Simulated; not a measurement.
The system is MnSe.

```
CELL_PARAMETERS angstrom
0.00000 2.73429 2.73429
2.73429 0.00000 2.73429
2.73429 2.73429 0.00000
ATOMIC_POSITIONS crystal
Se 0.50000 0.50000 0.50000
Mn 0.00000 0.00000 0.00000
```

The cell is a database's computed one.

Program: an electronic-structure code. Alike in all runs: task band structure; potentials or basis all-electron LAPW, scalar-relativistic; spin collinear, ferromagnetic start; cell as given; k mesh 8 × 8 × 8; cutoff (eV) 232; smearing fermi-dirac 0.05 eV; basis error allowed 0.001 eV/atom.

Question: Order these runs on this cell by their pressure, lowest first.
A. level PBEsol
B. level r2SCAN
C. level LDA

Answer: C (-9.2 GPa), A (-6.2 GPa), B (0.0 GPa).

Caveats: a cell with one magnetic atom can't hold antiferromagnetic order, which such compounds often take.

Cost: 3 timed runs behind this (inputs of 2 atoms) took 15 to 24 s of wall time each, on 2 threads of Intel Xeon 6975P-C (Granite Rapids) or Intel Xeon Platinum 8259CL (Skylake/Cascade Lake). The hosts were shared with other jobs. The program was a development build.
